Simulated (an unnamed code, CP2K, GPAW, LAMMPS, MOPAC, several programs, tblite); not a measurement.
# What cheap methods get right for CdSe, part 2 of 2

CdSe is computed with 13 methods, from the cheapest up to r2SCAN.

Several programs; a static lattice, no spin polarisation.

### 6 coarse PBE (low cutoff and mesh, the unnamed code)

File input.yaml:

```yaml
crystal:
  lattice:
    - [4.3407236658, 0.0, 0.0]
    - [-2.1703618329, 3.7591769654, 0.0]
    - [0.0, 0.0, 7.0766459798]
  atoms:
    - { symbol: Cd, position: [0.3333333333, 0.6666666667, -0.0004760038] }
    - { symbol: Cd, position: [0.6666666667, 0.3333333333, 0.4995239962] }
    - { symbol: Se, position: [0.3333333333, 0.6666666667, 0.3754760038] }
    - { symbol: Se, position: [0.6666666667, 0.3333333333, 0.8754760038] }
kpoints:
  mp_grid: { grid: [6, 6, 2] }
  band_path:
    path:
      - [0.0, 0.0, 0.0]
      - [0.5, 0.0, 0.0]
      - [0.3333333333, 0.3333333333, 0.0]
      - [0.0, 0.0, 0.5]
      - [0.5, 0.0, 0.5]
      - [0.3333333333, 0.3333333333, 0.5]
    npoints: 1
hamiltonian:
  xc: pbe
scf:
  occupations: { method: fermi_dirac, width: 0.02 }
  n_extra_bands: 5
output:
  forces: true
  stress: true
  eigenvalues: true
basis:
  ecutwfc: 260
```

The run is started by

```sh
dft run input.yaml --threads 2 --pin off --max-ram 3686MiB --backend cpu --events-out ev --progress --plain --runs-dir out
```

The log of the run, cut to the lines that bear on the results:

```text
Warning: basis.ecutwfc = 260 eV is below the records' recommended 420 eV, and the density's cutoff is lower with it unless basis.ecutrho_ratio is high enough to keep the records' density cutoff: compare with a run at a higher cutoff
Warning: RAYON_NUM_THREADS=2 ignored (pool sized by the plan → 2); use --threads N
scf.n_extra_bands = 5 over 36 filled bands (N_el = 72.0): the run solves 41 bands
[...]
Pseudopotentials: kind: paw
Pseudopotential: Cd, paw, valence charge 20, recommended cutoff 420 eV (normal), Cd.paw
Pseudopotential: Se, paw, valence charge 16, recommended cutoff 420 eV (normal), Se.paw
Functional definition: PBE
[...]
Crystal: 4 atoms, lattice volume = 115.474 Å³
Basis set: ecut = 260 eV, 1099 PW (Γ), exchange–correlation on 48×48×80 points (8 copies of the dense FFT grid, shifted against one another)
Bands: 41, of which v1, the nominal top of the filled ones, is band 36 counted from 1 (35 counted from 0)
Symmetry: 12 space group operations
Space group: P63mc (ITA 186), of the structure as read, at distance tolerance 4.9e-5 Å
k-points: 14 of 72
[...]
SCF iter   1: F=—  HF=-27447.197180 eV  |F-HF|=—  |Δ(HF+E_count)|=         —  Δρ=1.71e-2  dr2=1.23e-1  ethr=1.77e-3  ⟨swp⟩=6.1  Hψ=1978  notcnv=0
[...]
SCF iter   8: F=-27447.086101 eV  HF=-27447.086101 eV  |F-HF|=4.53e-9  |Δ(HF+E_count)|=   2.10e-7  Δρ=1.13e-6  dr2=2.28e-9  ethr=1.39e-10  ⟨swp⟩=7.8  Hψ=2051  notcnv=0
[...]
NSCF: frozen V_eff on 6 k-points
SCF converged after 8 iterations
Free energy (F): -27447.086101 eV
[...]
E sigma→0 (E₀):  -27447.086101 eV
Fermi energy:    7.403413 eV
[...]
--- Forces (eV/Å), atoms counted from 1 ---
  atom   1  Cd     0.00000000     0.00000000     0.00473595
  atom   2  Cd     0.00000000    -0.00000000     0.00473595
  atom   3  Se     0.00000000     0.00000000    -0.00473555
  atom   4  Se    -0.00000000    -0.00000000    -0.00473555
[...]
--- Stress (GPa, compression-positive) ---
        1.547747       0.000000       0.000000
       -0.000000       1.547747      -0.000000
        0.000000       0.000000       1.563886
  P = ⅓ Tr σ = 1.5531 GPa (15.531 kbar)
--- Band table (eV; the first three rows and the last of 14) ---
[...]
```

Wall time 2 s (2 threads of Arm Neoverse V2, shared host); peak memory 0.3 GiB.

Gap 0.62 eV; pressure 1.6 GPa.

Further single points at scaled volumes (the reference cell, shape and fractional coordinates held; logs not shown):

```tsv
volume (Å³/atom)	energy (meV/atom, from the lowest)
26.56	68.0
27.71	25.9
28.87	5.4
30.02	0.0
31.18	19.9
32.33	18.9
```

No fit is made from these points.

### 7 PBE (plane waves, the unnamed code)

input.yaml: that of step 6 with these lines changed.

```diff
@@ -11,3 +11,3 @@
 kpoints:
-  mp_grid: { grid: [6, 6, 2] }
+  mp_grid: { grid: [12, 12, 4] }
   band_path:
@@ -24,3 +24,3 @@
 scf:
-  occupations: { method: fermi_dirac, width: 0.02 }
+  occupations: { method: fixed }
   n_extra_bands: 5
@@ -30,3 +30 @@
   eigenvalues: true
-basis:
-  ecutwfc: 260
```

The run is started by

```sh
dft run input.yaml --threads 2 --pin off --max-ram 3686MiB --backend cpu --events-out ev --progress --plain --runs-dir out
```

The log of the run, cut to the lines that bear on the results:

```text
Warning: RAYON_NUM_THREADS=2 ignored (pool sized by the plan → 2); use --threads N
scf.n_extra_bands = 5 over 36 filled bands (N_el = 72.0): the run solves 41 bands
[...]
Pseudopotentials: kind: paw
Pseudopotential: Cd, paw, valence charge 20, recommended cutoff 420 eV (normal), Cd.paw
Pseudopotential: Se, paw, valence charge 16, recommended cutoff 420 eV (normal), Se.paw
Functional definition: PBE
[...]
Crystal: 4 atoms, lattice volume = 115.474 Å³
Basis set: ecut = 420 eV, 2273 PW (Γ), exchange–correlation on 60×60×96 points (8 copies of the dense FFT grid, shifted against one another)
Bands: 41, of which v1, the nominal top of the filled ones, is band 36 counted from 1 (35 counted from 0)
Symmetry: 12 space group operations
Space group: P63mc (ITA 186), of the structure as read, at distance tolerance 4.9e-5 Å
k-points: 57 of 576 (time reversal used)
[...]
SCF iter   1: F=—  HF=-27449.572405 eV  |F-HF|=—  |Δ(HF+E_count)|=         —  Δρ=9.92e-4  dr2=2.37e-3  ethr=1.77e-3  ⟨swp⟩=4.9  Hψ=7133  notcnv=0  defer=168
[...]
SCF iter   7: F=-27449.573501 eV  HF=-27449.573501 eV  |F-HF|=4.75e-9  |Δ(HF+E_count)|=   3.30e-7  Δρ=6.55e-6  dr2=4.20e-8  ethr=1.39e-10  ⟨swp⟩=9.2  Hψ=10807  notcnv=0
[...]
NSCF: frozen V_eff on 6 k-points
SCF converged after 7 iterations
Free energy (F): -27449.573501 eV
[...]
E sigma→0 (E₀):  -27449.573501 eV
Fermi energy:    7.109346 eV
[...]
--- Forces (eV/Å), atoms counted from 1 ---
  atom   1  Cd     0.00000000     0.00000000     0.00076969
  atom   2  Cd    -0.00000000    -0.00000000     0.00076969
  atom   3  Se     0.00000000     0.00000000    -0.00075291
  atom   4  Se    -0.00000000    -0.00000000    -0.00075291
[...]
--- Stress (GPa, compression-positive) ---
        1.425900      -0.000000      -0.000000
        0.000000       1.425900       0.000000
       -0.000000       0.000000       1.496815
  P = ⅓ Tr σ = 1.4495 GPa (14.495 kbar)
--- Band table (eV; the first three rows and the last of 57) ---
[...]
```

Wall time 12 s (2 threads of Arm Neoverse V2, shared host); peak memory 0.46 GiB.

Gap 0.61 eV; pressure 1.4 GPa.

An earlier relaxation at this level, not shown, gives 29.78 Å³ an atom.

Further single points at scaled volumes (its own cell, shape and fractional coordinates held; logs not shown):

```tsv
volume (Å³/atom)	energy (meV/atom, from the lowest)
27.99	16.4
28.88	3.8
29.78	0.0
30.67	3.7
31.56	13.6
```

A third-order Birch-Murnaghan fit gives V₀ = 29.76 Å³ an atom and B₀ = 45 GPa, with shape and fractional coordinates held.

### 8 r2SCAN (plane waves, the unnamed code)

input.yaml: that of step 7 with these lines changed.

```diff
@@ -22,3 +22,3 @@
 hamiltonian:
-  xc: pbe
+  xc: r2scan
 scf:
```

The run is started by

```sh
dft run input.yaml --threads 2 --pin off --max-ram 3686MiB --backend cpu --events-out ev --progress --plain --runs-dir out
```

The log of the run:

```text
Warning: RAYON_NUM_THREADS=2 ignored (pool sized by the plan → 2); use --threads N
scf.n_extra_bands = 5 over 36 filled bands (N_el = 72.0): the run solves 41 bands
Engine: dft, aarch64-unknown-linux-gnu
Pseudopotentials: kind: paw
Pseudopotential: Cd, paw, valence charge 20, recommended cutoff 500 eV (meta_gga), Cd.paw
Pseudopotential: Se, paw, valence charge 16, recommended cutoff 500 eV (meta_gga), Se.paw
Functional definition: r2SCAN
  parameter k0 = 0.174
  parameter k1 = 0.065
  parameter a1 = 4.9479
  exchange = r2scan_x(k0 = k0, k1 = k1, a1 = a1)
  correlation = r2scan_c
Crystal: 4 atoms, lattice volume = 115.474 Å³
Basis set: ecut = 500 eV, 2875 PW (Γ), exchange–correlation on 128×128×216 points (64 copies of the dense FFT grid, shifted against one another)
Bands: 41, of which v1, the nominal top of the filled ones, is band 36 counted from 1 (35 counted from 0)
Symmetry: 12 space group operations
Space group: P63mc (ITA 186), of the structure as read, at distance tolerance 4.9e-5 Å
k-points: 57 of 576 (time reversal used)
Non-local potential: Cd, projectors of the file, l = 0: 3, l = 1: 2, l = 2: 2, l = 3: 1
Non-local potential: Se, projectors of the file, l = 0: 2, l = 1: 2, l = 2: 3, l = 3: 1
PAW form: soft (Blöchl's): semilocal exchange-correlation on the pseudo side does not see the compensation charge
PAW frozen core: Cd, regenerated for the run's functional (the file was generated under x = pbe(κ = 0.804, μ = 0.2195149727645171), c = pbe(β = 0.06672455060314922))
PAW frozen core: Se, regenerated for the run's functional (the file was generated under x = pbe(κ = 0.804, μ = 0.2195149727645171), c = pbe(β = 0.06672455060314922))
PAW one-centre angular grid: Cd, 590 points (default); XC on 160 Gauss nodes
PAW one-centre angular grid: Se, 590 points (default); XC on 160 Gauss nodes
Initial density: superposition of atomic densities (neutral atoms: chi_scale 0, normalization atom), corrected by the library's trained network
Initial wavefunctions: pseudopotential atomic-orbital guess
Functional: x = r2scan, c = r2scan; τ floored in thin density (d = 2e-4 eV/Å³)
SCF iter   1: F=—  HF=-27495.656736 eV  |F-HF|=—  |Δ(HF+E_count)|=         —  Δρ=5.19e-3  dr2=1.94e-2  dr2_τ=3.01e-2  ethr=1.77e-3  ⟨swp⟩=5.0  Hψ=7141  notcnv=0  defer=169
preconditioner: auto → Resta (q_TF=auto, 2.522 Å⁻¹)  ε∞=4.2  [insulator: Δε(μ)=1.111 eV  Ē_g=11.648 eV  n_scr=34 (ndim 8)  ℏωp=20.7 eV  f_vac=0.209  ε∞_Penn≈4.2]
SCF iter   2: F=—  HF=-27495.671461 eV  |F-HF|=—  |Δ(HF+E_count)|=   1.47e-2  Δρ=2.91e-3  dr2=5.28e-3  dr2_τ=9.74e-4  ethr=2.70e-5  ⟨swp⟩=2.8  Hψ=4571  notcnv=0  defer=170
SCF iter   3: F=—  HF=-27495.673492 eV  |F-HF|=—  |Δ(HF+E_count)|=   2.03e-3  Δρ=9.13e-4  dr2=8.03e-4  dr2_τ=5.92e-5  ethr=7.34e-6  ⟨swp⟩=2.2  Hψ=2942  notcnv=0  defer=170
SCF iter   4: F=—  HF=-27495.673804 eV  |F-HF|=—  |Δ(HF+E_count)|=   3.12e-4  Δρ=1.97e-4  dr2=4.67e-5  dr2_τ=2.81e-6  ethr=1.11e-6  ⟨swp⟩=2.3  Hψ=4012  notcnv=0  defer=170
SCF iter   5: F=—  HF=-27495.673840 eV  |F-HF|=—  |Δ(HF+E_count)|=   3.64e-5  Δρ=6.79e-5  dr2=7.85e-6  dr2_τ=1.68e-7  ethr=6.49e-8  ⟨swp⟩=2.6  Hψ=3914  notcnv=0  defer=62
SCF iter   6: F=—  HF=-27495.673843 eV  |F-HF|=—  |Δ(HF+E_count)|=   3.18e-6  Δρ=2.02e-5  dr2=4.48e-7  dr2_τ=1.31e-8  ethr=1.09e-8  ⟨swp⟩=2.0  Hψ=3298  notcnv=0  defer=90
SCF iter   7: F=-27495.673844 eV  HF=-27495.673844 eV  |F-HF|=1.55e-8  |Δ(HF+E_count)|=   2.48e-7  Δρ=5.06e-6  dr2=2.86e-8  dr2_τ=1.17e-9  ethr=1.39e-10  ⟨swp⟩=9.2  Hψ=10716  notcnv=0
SCF 1 converged in 7 iterations: F = -27495.673844 eV  dr2 = 2.86e-8
NSCF: frozen V_eff on 6 k-points
SCF converged after 7 iterations
Free energy (F): -27495.673844 eV
Harris-Foulkes:  -27495.673844 eV  (|F-HF|=1.55e-8)
Internal energy: -27495.673844 eV  (E = F + TS)
E sigma→0 (E₀):  -27495.673844 eV
Fermi energy:    6.810657 eV
--- Per-component energies (eV) ---
  E_band       = -1877.881158
  E_kinetic    = 1248.281373
  E_local      = -12903.814491  (includes V_loc(G=0)·N_el)
  E_nonlocal   = -1121.314629
  E_hartree    = 6133.234291
  E_xc         = -533.097593
  E_vxc        = -703.054722  (∫ρ·V_xc dr)
  E_paw        = -12062.854801  (= ΣΔE_a)
  E_vpaw       = -709.495218  (= ΣTr[D̂ρ^β])
  E_aug_tail   = -0.000409  (compensation charges beyond the density's cutoff)
  E_vtau       = 45.035130  (kinetic-family band-sum trace: ∫τ·v_τ [+ j·A + Jᵃ·Aᵃ] dr)
  E_ewald      = -8251.448502
  E_core_change = -4.659082  (= ΣΔE_core)
  E_smearing   = -0.000000  (= −TS)
  E_closure    = -0.000000  (closes the sum)
  Σ components = -27495.673844   (vs F -27495.673844, Δ=0.00e0)
--- Forces (eV/Å), atoms counted from 1 ---
  atom   1  Cd     0.00000000     0.00000000    -0.00108992
  atom   2  Cd     0.00000000    -0.00000000    -0.00108992
  atom   3  Se     0.00000000     0.00000000     0.00107742
  atom   4  Se    -0.00000000     0.00000000     0.00107742
  max |Σ_I F_I| component: 2.50e-5 eV/Å
--- Stress (GPa, compression-positive) ---
       -0.013909       0.000000      -0.000000
        0.000000      -0.013909      -0.000000
       -0.000000       0.000000       0.011033
  P = ⅓ Tr σ = -0.0056 GPa (-0.056 kbar)
--- Band table (eV; the first three rows and the last of 57) ---
[... 4 lines left out ...]
```

Run time: 27 s. Hardware: 2 threads of Arm Neoverse V2, shared host; peak memory 0.66 GiB.

Gap 1.11 eV; pressure 0.0 GPa.

An earlier relaxation at this level, not shown, gives 28.87 Å³ an atom.

Further single points at scaled volumes (its own cell, shape and fractional coordinates held; logs not shown):

```tsv
volume (Å³/atom)	energy (meV/atom, from the lowest)
27.14	18.7
28.00	4.4
28.87	0.0
29.73	4.0
30.60	15.0
```

A third-order Birch-Murnaghan fit gives V₀ = 28.87 Å³ an atom and B₀ = 51 GPa, with shape and fractional coordinates held.

### 9 Cost against accuracy

Run the same way but not shown above: CdTeSe.bop.table, CdTeZnSeHgS0.sw, PM6, GFN1-xTB (tblite), PBE/SZV, GLLB-SC.

Gap and time are those of the single point on the reference cell; the volume comes from each method's relaxation, or else from its energy curve; the modulus is at fixed shape. Times are rough (shared host). GLLB-SC's gap includes its derivative discontinuity.

```tsv
method	kind	gap (eV)	volume (Å³/atom)	B₀ (GPa)	atoms computed	CPU time
CdTeSe.bop.table	force field	–	–	–	4	–
CdTeZnSeHgS0.sw	force field	–	27.68	54	4	–
PM6	semi-empirical	2.41	–	–	72	–
PM7	semi-empirical	4.37	31.43	96	72	–
GFN1-xTB (tblite)	tight binding	0.00	29.89	38	72	–
GFN2-xTB (tblite)	tight binding	2.80	31.33	22	72	–
PBE/DZVP	small basis	0.61	30.24	44	4	–
PBE/single-zeta	small basis	0.66	–	–	4	–
PBE/SZV	small basis	0.84	31.42	44	4	–
coarse PBE	low cutoff and mesh	0.62	–	–	4	3.7 s
GLLB-SC	model potential	1.46	–	–	4	–
PBE	plane waves	0.61	29.78	45	4	25 s
r2SCAN	plane waves	1.11	28.87	51	4	54 s
```

### 10 Outcome

The summary covers parts 1 to 2.

```
                                               quantity                                     value
                                                 r2SCAN     gap 1.11 eV, 28.87 Å³/atom, B₀ 51 GPa
         gap: nearest and farthest of the other methods        PBE/SZV (-0.26 eV), PM7 (+3.27 eV)
      volume: nearest and farthest of the other methods  GFN1-xTB (tblite) (+3.5 %), PM7 (+8.9 %)
bulk modulus: nearest and farthest of the other methods       CdTeZnSeHgS0.sw (+4 %), PM7 (+87 %)
```

What this shows: Among the 9 methods compared for the gap (full PBE left aside), PBE/SZV is nearest to r2SCAN and PM7 farthest. For the volume, of the 6 methods compared (full PBE left aside), GFN1-xTB (tblite) comes nearest to r2SCAN and PM7 is farthest. Among the 6 methods compared for the bulk modulus (full PBE left aside), CdTeZnSeHgS0.sw is nearest to r2SCAN and PM7 farthest. Classical potentials are fitted to lattice constants of common crystals, so a close volume there is built in, not predicted. A minimal basis or a coarse cutoff and mesh shifts results by its own error, so closeness to r2SCAN can be chance. Cluster runs see only the k-points that fold onto the zone centre, so their gaps can miss the band edges. GLLB-SC is compared with its derivative discontinuity added. No volume is given for CdTeSe.bop.table, PM6, PBE/single-zeta, coarse PBE, which can hide a larger miss. GFN1-xTB (tblite) disagrees with r2SCAN even on whether there is a gap. r2SCAN is a yardstick, not the truth: it usually gives gaps below the measured ones. Against the measured gap of CdSe, 1.74 eV (an exciton energy, a little under the gap; 300 K; “Alloy Disordering Effects on the Thermal Conductivity and Energy Gap Temperature Dependence of Cd1−xZnxSe Ternary Crystals Grown by the Bridgman Method”, 2023, pmc:10253836), the calculated 1.11 eV is off by -0.63 eV. That value is r2SCAN's. Of all methods here GLLB-SC lies nearest to the measured gap (1.46 eV).
